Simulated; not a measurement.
## Does SrHfO3 in P4mm form from HfO2 and SrO?

Plane-wave DFT with scalar-relativistic PAW potentials, cutoff 420 eV, Γ-centred meshes chosen by cell and gap, Gaussian smearing with energies taken to zero width. Every cell was relaxed (cell and atoms) in a run of its own, within the symmetry of its start. Functional: PBEsol.

The ternary relaxed to P4mm, 5 atoms in the computed cell, a = 4.099 Å, c = 4.133 Å; sites (symmetry × multiplicity) Sr 4mm × 1, Hf 4mm × 1, O 2mm. × 2 + 4mm × 1.

Total energies hold large constants for each element; a whole number of eV per atom of each element is taken off below, which cancels in a balanced reaction.

| compound | lowest structure computed | structures tried | V (Å³/atom) | gap on mesh (eV) | E (eV per formula unit, common shift removed) |
| --- | --- | --- | --- | --- | --- |
| SrHfO3 | P4mm | 1 | 13.89 | 3.73 | -17.9897 |
| HfO2 | P2_1/c | 4 | 11.43 | 3.97 | -11.2880 |
| SrO | Fm-3m | 2 | 16.80 | 3.20 | -6.1156 |

Q: Balance the reaction and work out its energy at 0 K.

A: The balance is HfO2 + SrO → SrHfO3. ΔE = -0.586 eV per formula unit, -117 meV/atom, and the volume changes by 2.3 %. The ternary lies below these binaries, so it can form from them; whether it is stable also hangs on other ternaries and on other oxidation states, which this balance leaves out. Against the elements it is bound by 3.38 eV/atom, 29 times the size of this reaction energy: most of the binding is already in the binaries, and stability is decided by the small rest. A lower form of a binary that wasn't tried would raise the value, and a lower form of the ternary would lower it.

Spin-orbit coupling is left out, which matters for the bands of heavy elements.

Run times: 6 timed runs behind this took 3.4 s to 3.3 min of wall time each (median 12 s), on 1 to 4 threads of Arm Neoverse V1 or Intel Xeon Platinum 8488C (Sapphire Rapids), where recorded. Launch command of the longest: `dft run input.yaml --threads 4 --pin off --max-ram 12288MiB --backend cpu --events-out ev --progress --plain --runs-dir out`. Some hosts were shared, so the times are rough. The program was a development build.
